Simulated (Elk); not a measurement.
# Band table of Cl

```
Cl
1.0
     3.26421   -2.05747    0.00000
     3.26421    2.05747    0.00000
     0.00000    0.00000    8.40240
Cl
4
Cartesian
  3.2642 -1.5862 5.0814
  3.2642 1.5862 3.3210
  3.2642 -0.4713 0.8802
  3.2642 0.4713 7.5222
```

Atom numbers follow the list: Cl1, Cl2, Cl3, Cl4.

The cell is the one relaxed in the Materials Project (mp-22848), not relaxed further here; entries there can be hypothetical.

The calculation used DFT, PBE, all-electron APW+lo, Dirac cores, scalar-relativistic bands with second-variational spin-orbit coupling (Elk 11.2.3 with local patches).

Numerical set-up: a Γ-centred 8×8×4 k mesh, Fermi–Dirac smearing of 0.0272 eV, R·Kmax = 8 on the mean sphere radius, lmax = 10, no spin polarisation; Elk's stock basis has no local orbital for empty d or f shells, so empty levels can lie too high; no run of a second program bears this one out, and levels, gaps and moments can depend on Elk's basis and start; second-variational spin–orbit splittings of p shells run somewhat low.

Path points, in fractions of the reciprocal vectors: Γ (0.000, 0.000, 0.000), Y (0.500, 0.500, 0.000), F0 (0.349, 0.651, 0.000), Δ0 (-0.349, 0.349, 0.000), Z (0.000, 0.000, 0.500), B0 (-0.349, 0.349, 0.500), G0 (0.349, 0.651, 0.500), T (0.500, 0.500, 0.500). Levels in eV from the valence-band top, one of each degenerate spinor pair; bands 1 to 41, counted from the lowest band of the run. The gap is 2.25 eV, direct at Γ.

```
# k(1/Å) point b1 b3 b5 b7 b9 b11 b13 b15 b17 b19 b21 b23 b25 b27 b29 b31 b33 b35 b37 b39 b41
0.000 Γ -16.93 -16.69 -12.88 -12.14 -5.77 -4.52 -2.74 -2.65 -2.48 -2.38 -0.82 -0.36 -0.12 0.00 2.25 3.27 6.68 6.94 8.64 9.64 10.69
0.241 - -16.91 -16.67 -12.85 -12.13 -5.75 -4.53 -2.80 -2.77 -2.67 -2.59 -0.82 -0.38 -0.28 -0.04 2.29 3.24 7.16 7.29 8.71 9.68 10.58
0.481 - -16.84 -16.62 -12.78 -12.11 -5.68 -4.57 -3.34 -3.04 -2.89 -2.76 -0.88 -0.73 -0.37 -0.13 2.35 3.17 8.04 8.24 8.76 9.72 9.95
0.722 - -16.77 -16.57 -12.71 -12.10 -5.59 -4.61 -3.87 -3.41 -3.00 -2.82 -1.15 -0.96 -0.39 -0.22 2.38 3.11 8.23 8.61 8.73 9.06 10.40
0.962 Y -16.74 -16.54 -12.68 -12.09 -5.54 -4.62 -4.08 -3.55 -3.04 -2.83 -1.33 -1.01 -0.40 -0.25 2.38 3.08 8.16 8.50 8.70 8.79 10.65
1.193 - -16.72 -16.55 -12.66 -12.15 -5.53 -4.73 -3.99 -3.49 -3.18 -2.96 -1.26 -0.91 -0.37 -0.25 2.44 3.04 8.25 8.74 9.18 9.19 10.54
1.423 F0 -16.68 -16.57 -12.59 -12.29 -5.47 -5.02 -3.73 -3.36 -3.28 -3.19 -1.06 -0.80 -0.43 -0.23 2.68 3.00 8.73 8.93 10.13 10.15 10.58
1.650 - -16.67 -16.61 -12.56 -12.38 -5.43 -5.19 -3.57 -3.49 -3.15 -2.98 -0.91 -0.79 -0.45 -0.21 2.82 3.00 8.42 9.17 9.44 10.51 10.89
1.878 - -16.66 -16.64 -12.52 -12.46 -5.40 -5.32 -3.58 -3.57 -2.84 -2.74 -0.84 -0.82 -0.33 -0.23 2.93 2.98 7.95 8.15 9.82 10.18 11.01
2.105 - -16.66 -16.64 -12.52 -12.46 -5.40 -5.32 -3.58 -3.57 -2.84 -2.74 -0.84 -0.82 -0.33 -0.23 2.93 2.98 7.95 8.15 9.82 10.18 11.01
2.333 - -16.67 -16.61 -12.56 -12.38 -5.43 -5.19 -3.57 -3.49 -3.15 -2.98 -0.91 -0.79 -0.45 -0.21 2.82 3.00 8.42 9.17 9.44 10.51 10.89
2.560 Δ0 -16.68 -16.57 -12.59 -12.29 -5.47 -5.02 -3.73 -3.36 -3.28 -3.19 -1.06 -0.80 -0.43 -0.23 2.68 3.00 8.73 8.93 10.13 10.15 10.58
2.827 - -16.65 -16.64 -12.51 -12.47 -5.41 -5.27 -3.37 -3.34 -3.27 -2.99 -0.75 -0.72 -0.54 -0.21 2.93 2.98 8.70 9.29 9.97 9.99 10.01
3.094 - -16.77 -16.64 -12.70 -12.32 -5.65 -4.94 -3.31 -3.17 -2.82 -2.71 -0.58 -0.52 -0.38 -0.18 2.66 3.12 8.07 8.52 9.06 9.96 10.11
3.360 - -16.89 -16.68 -12.83 -12.19 -5.75 -4.63 -3.00 -2.86 -2.54 -2.50 -0.67 -0.33 -0.14 -0.11 2.33 3.20 7.08 7.35 9.23 9.82 9.93
3.627 Γ -16.93 -16.69 -12.88 -12.14 -5.77 -4.52 -2.74 -2.65 -2.48 -2.38 -0.82 -0.36 -0.12 0.00 2.25 3.27 6.68 6.94 8.64 9.64 10.69
3.814 - -16.90 -16.73 -12.78 -12.25 -5.60 -4.73 -2.68 -2.59 -2.46 -2.40 -0.82 -0.47 -0.10 -0.02 2.39 3.09 6.84 7.05 8.87 9.54 10.59
4.001 Z -16.82 -16.82 -12.52 -12.52 -5.19 -5.19 -2.59 -2.59 -2.43 -2.43 -0.69 -0.69 -0.06 -0.06 2.72 2.72 7.08 7.08 9.32 9.32 10.55
4.214 - -16.80 -16.80 -12.52 -12.52 -5.21 -5.21 -2.78 -2.78 -2.49 -2.49 -0.59 -0.59 -0.10 -0.10 2.76 2.76 7.23 7.23 9.60 9.60 10.29
4.428 - -16.74 -16.74 -12.52 -12.52 -5.25 -5.25 -3.19 -3.19 -2.65 -2.65 -0.41 -0.41 -0.21 -0.21 2.78 2.78 7.78 7.78 9.86 9.86 10.29
4.641 - -16.68 -16.68 -12.51 -12.51 -5.25 -5.25 -3.53 -3.53 -2.91 -2.91 -0.38 -0.38 -0.26 -0.26 2.74 2.74 8.71 8.71 9.57 9.58 10.66
4.854 - -16.64 -16.64 -12.48 -12.48 -5.23 -5.23 -3.62 -3.62 -3.23 -3.23 -0.51 -0.51 -0.29 -0.29 2.72 2.72 9.45 9.45 9.73 9.73 10.70
5.068 B0 -16.63 -16.63 -12.44 -12.44 -5.19 -5.19 -3.55 -3.55 -3.40 -3.40 -0.64 -0.64 -0.44 -0.44 2.74 2.74 9.45 9.45 9.65 9.65 10.50
5.295 - -16.64 -16.64 -12.47 -12.47 -5.22 -5.22 -3.69 -3.69 -3.16 -3.15 -0.62 -0.59 -0.29 -0.26 2.73 2.73 8.95 8.95 10.08 10.08 10.38
5.523 - -16.65 -16.65 -12.49 -12.49 -5.24 -5.24 -3.83 -3.82 -2.83 -2.83 -0.63 -0.60 -0.15 -0.13 2.71 2.71 8.28 8.28 9.67 9.67 10.86
5.750 - -16.65 -16.65 -12.49 -12.49 -5.24 -5.24 -3.83 -3.82 -2.83 -2.83 -0.63 -0.60 -0.15 -0.13 2.71 2.71 8.28 8.28 9.67 9.67 10.86
5.978 - -16.64 -16.64 -12.47 -12.47 -5.22 -5.22 -3.69 -3.69 -3.16 -3.15 -0.62 -0.59 -0.29 -0.26 2.73 2.73 8.95 8.95 10.08 10.08 10.38
6.205 G0 -16.63 -16.63 -12.44 -12.44 -5.19 -5.19 -3.55 -3.55 -3.40 -3.40 -0.64 -0.64 -0.44 -0.44 2.74 2.74 9.45 9.45 9.65 9.65 10.50
6.435 - -16.64 -16.64 -12.41 -12.41 -5.15 -5.15 -3.77 -3.77 -3.04 -3.04 -0.75 -0.75 -0.65 -0.65 2.73 2.73 8.95 8.95 9.51 9.51 10.28
6.665 T -16.64 -16.64 -12.39 -12.39 -5.12 -5.12 -3.86 -3.86 -2.85 -2.85 -0.82 -0.82 -0.74 -0.74 2.70 2.70 8.76 8.76 9.53 9.53 10.04
```

The Elk run behind this (4 atoms in its input) took 21 min of wall time on one thread (processor not recorded).
